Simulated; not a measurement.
# Trial inputs on NaS

All trials start from this input:

```yaml
crystal:
  lattice:
    - [0.0, 2.86999, 2.86999]
    - [2.86999, 0.0, 2.86999]
    - [2.86999, 2.86999, 0.0]
  atoms:
    - { symbol: Na, position: [0.0, 0.0, 0.0] }
    - { symbol: S, position: [0.5, 0.5, 0.5], spin: 1.0 }
basis:
  ecutwfc: 420
kpoints:
  mp_grid: { grid: [4, 4, 4] }
hamiltonian:
  xc: pbe
scf:
  occupations: { method: gaussian, width: 0.1 }
  lower_state_search: "off"
output:
  forces: true
  stress: true
  eigenvalues: true
  populations: true
magnetization:
  spin_polarized: true
```

Command:

```bash
dft run input.yaml --threads 1 --pin off --max-ram 1331MiB --backend cpu --events-out ev --progress --plain --runs-dir out
```

The run converges in 9 SCF iterations on 8 irreducible k-points: pressure -0.16 GPa, no gap, cell moment 1.00 μB. It warns that the state wasn't tested for a lower one.

The inputs are trials, many of them unsound on purpose. Their numbers show the effect of the settings and aren't properties of the material. Each trial's input is given as a difference from the reference's; energies are extrapolated to zero smearing where there is one, and pressure is positive in compression.

Trial 1 (origin moved):

```diff
 crystal:
   atoms:
-    - { symbol: Na, position: [0.0, 0.0, 0.0] }
-    - { symbol: S, position: [0.5, 0.5, 0.5], spin: 1.0 }
+    - { symbol: Na, position: [0.759, 0.188, 0.134] }
+    - { symbol: S, position: [1.259, 0.688, 0.634], spin: 0.89 }
 basis:
-  ecutwfc: 420
+  ecutwfc: "12 Ha"
+  ecutrho_ratio: 3
 hamiltonian:
+  hubbard: { sites: [{ species: S, l: p, u_eff: 8.9 }] }
 scf:
+  n_extra_bands: 1
```

The run converges in 16 SCF iterations on 8 irreducible k-points: pressure -0.48 GPa, no gap, cell moment 1.00 μB. It warns that the cutoff lies under the recommended one, 420 eV for these potentials; that the count of filled bands differs between k-points; that the bands leave little room for a larger moment; that the state wasn't tested for a lower one. Under a U the state reached may not be the lowest.

Trial 2:

```diff
 crystal:
   atoms:
-    - { symbol: S, position: [0.5, 0.5, 0.5], spin: 1.0 }
+    - { symbol: S, position: [0.5, 0.5, 0.5], spin: 0.89 }
 basis:
+  xc_grid: 4
 scf:
-  occupations: { method: gaussian, width: 0.1 }
+  occupations: { method: fermi_dirac, width: 0.18 }
+  convergence: { dr2_threshold: "1e-4 eV" }
```

The run converges in 12 SCF iterations on 8 irreducible k-points: energy 5.73 meV per atom above the reference, pressure -0.04 GPa, no gap, cell moment 0.75 μB. It warns that the SCF threshold is loose for the forces; that the state wasn't tested for a lower one; that the SCF threshold is loose for the stress.

Wall time of the runs with 2 atoms in the input: PBE single point (2 runs), 2.9 to 3.9 s each; PBE+U single point, 3.5 s. They ran on one thread (processor not recorded). This isn't a like-for-like benchmark. The program was a development build.
